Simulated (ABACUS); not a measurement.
## NiH under changes of volume

One of the cells (6.216 Å³/atom); the others are scaled copies at fixed shape and fractional positions:

```
CELL_PARAMETERS angstrom
0.00000 1.83867 1.83867
1.83867 0.00000 1.83867
1.83867 1.83867 0.00000
ATOMIC_POSITIONS crystal
Ni 0.00000 0.00000 0.00000
H 0.50000 0.50000 0.50000
```

The cell comes from a database or a generator and needn't be the stable form of this composition.

```yaml
Program: ABACUS 3.10.1
Functional: PBE
Potentials_or_basis: PseudoDojo NC SR 0.4.1 PBE standard
Cutoff: 1361 eV
Density_cutoff: 5442 eV
Basis: DZP LCAO (the cutoffs set its grid)
k_mesh: 12 × 12 × 12
Occupations: fermi-dirac, width 0.05 eV
Spin: collinear spin, ferromagnetic start
Starting_moments: "[1.0, 0.0] μB"
```

```csv
volume (Å³/atom),energy over the lowest point (meV/atom),pressure (GPa)
5.843,43.34,24.7
5.967,?,?
6.092,14.44,13.2
6.216,6.12,8.3
6.340,1.43,3.9
6.465,0.00,0.0
6.589,1.35,-3.5
```

Q: What does the run at 5.967 Å³/atom give?

A: Energy over the lowest point 26.73 meV/atom; pressure 18.6 GPa.

Worked out: A Birch-Murnaghan fit of order 3 (a polynomial in V^(-2/3)) to the other rows has its minimum at 6.46 Å³/atom with B0 = V·E''(V) = 194 GPa and B' = 4.4. It gives 26.73 meV/atom at 5.967 Å³/atom, against the run's 26.73, and -dE/dV = 18.5 GPa, against 18.6.

Energies are extrapolated to zero smearing.

Caveats: the atomic orbitals were generated for these runs and aren't a published set; the basis of atomic orbitals isn't converged, which shifts pressures, moduli and gaps.

Cost: 7 timed runs behind this (PBE equation of state; inputs of 2 atoms) took 14 to 17 s of wall time each (median 15 s), on 4 MPI ranks of Intel Xeon at 2.6 GHz (Ice Lake). Launch command: `OMP_NUM_THREADS=1 mpirun -np 4 abacus > log`. The hosts were shared, so the times are rough.
